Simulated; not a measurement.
Runs of the program on PdPt. Symmetry: R-3m, No. 166, trigonal system. Conventional cell: a = 2.767 Å, b = 2.767 Å, c = 13.681 Å, α = 90.00°, β = 90.00°, γ = 120.00°. Around Pt (site symmetry -3m) lie 6 Pt at 2.77 Å and 6 Pd at 2.78 Å. Pd (site symmetry -3m) is surrounded by 6 Pd at 2.77 Å and 6 Pt at 2.78 Å. The cell comes from a database or a generator and needn't be the stable form of this composition.

```tsv
level	cutoff (eV)	gap on the mesh (eV)	pressure (GPa)	relaxed volume (Å³/atom)
RPBE	420	none	0.0	15.76
revPBE	420	none	0.0	(b)
PBEsol	420	none	0.0	14.74
LDA	420	none	0.0	14.41
r2SCAN	500	none	0.0	15.05
BLYP	420	none	0.0	(a)
```

Alike in all rows: task relaxation of cell and atoms; potentials or basis built-in PAW; no spin polarisation; cell relaxed; k mesh 11 × 11 × 11; smearing fermi-dirac 0.05 eV.

Estimate the missing entries.

(a) 16.41; (b) 15.66.

Caveats: the plane-wave basis is chosen anew once the cell has moved, so the energies of steps on either side of that aren't comparable; the PAW data sets come from PBE, with cores solved anew for the run's functional, which leaves a small shift of forces and pressure.

A k mesh can miss the band edges, and the runs leave out spin-orbit coupling on Pd, Pt.

A gap of «none» marks a metal or a gap under the smearing width.

Runs at the PBE level aren't shown here.

Wall-clock times with 2 atoms in the input: BLYP cell relaxation, 14 s; RPBE cell relaxation, 14 s; PBEsol cell relaxation, 15 s; revPBE cell relaxation, 15 s; LDA cell relaxation, 16 s; r2SCAN cell relaxation, 30 s. They ran on 2 threads of Arm Neoverse V2. This isn't a like-for-like benchmark. The hosts were shared, so the times are rough. The program was a development build.
